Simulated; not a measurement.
TiNi under changes of volume

One of the cells (13.684 Å³/atom); the others are scaled copies at fixed shape and fractional positions:

```
Ni Ti
1.0
     2.88370    0.00000    0.00000
     0.00000    4.10620    0.00000
    -0.64457    0.00000    4.62268
Ni Ti
2 2
Direct
  0.03870 0.75000 0.17480
  0.96130 0.25000 0.82520
  0.58870 0.25000 0.28160
  0.41130 0.75000 0.71840
```

- Program: an electronic-structure code
- Functional: PBE
- Potentials or basis: built-in PAW
- Cutoff: 420 eV (not typed: the program's choice for these potentials)
- k mesh: 9 × 7 × 6
- Occupations: fermi-dirac, width 0.05 eV
- Spin: collinear spin, ferromagnetic start
- Starting moments: [1.0, 1.0, 1.0, 1.0] μB

```csv
volume (Å³/atom),energy over the lowest point (meV/atom),pressure (GPa),largest force (eV/Å)
12.863,32.05,12.3,0.365
13.137,14.71,8.1,0.275
13.411,4.25,4.3,0.194
13.684,0.00,0.8,0.121
13.958,1.34,-2.3,0.105
14.232,?,?,?
14.505,18.59,-7.6,0.157
```

Task: What does the run at 14.232 Å³/atom give?

Result: Energy over the lowest point 7.70 meV/atom; pressure -5.1 GPa; largest force 0.132 eV/Å.

Worked out: A Birch-Murnaghan fit of order 3 (a polynomial in V^(-2/3)) to the other rows has its minimum at 13.75 Å³/atom with B0 = V·E''(V) = 160 GPa and B' = 4.2 at fixed shape and positions, which overstates the stiffness. It gives 7.71 meV/atom at 14.232 Å³/atom, against the run's 7.70, and -dE/dV = -5.1 GPa, against -5.1.

Energies are extrapolated to zero smearing.

Caveats: the starting moments weren't kept.

Time and hardware: 7 timed runs behind this (PBE single point; inputs of 4 atoms) needed 9.2 to 12 s of wall time each (median 10 s), on 2 threads of Intel Xeon Platinum 8581C (Emerald Rapids). Launch command: `dft run input.yaml --threads 2 --pin off --max-ram 5120MiB --backend cpu --events-out ev --progress --plain --runs-dir out`. The hosts were shared, so the times are rough. The program was a development build.
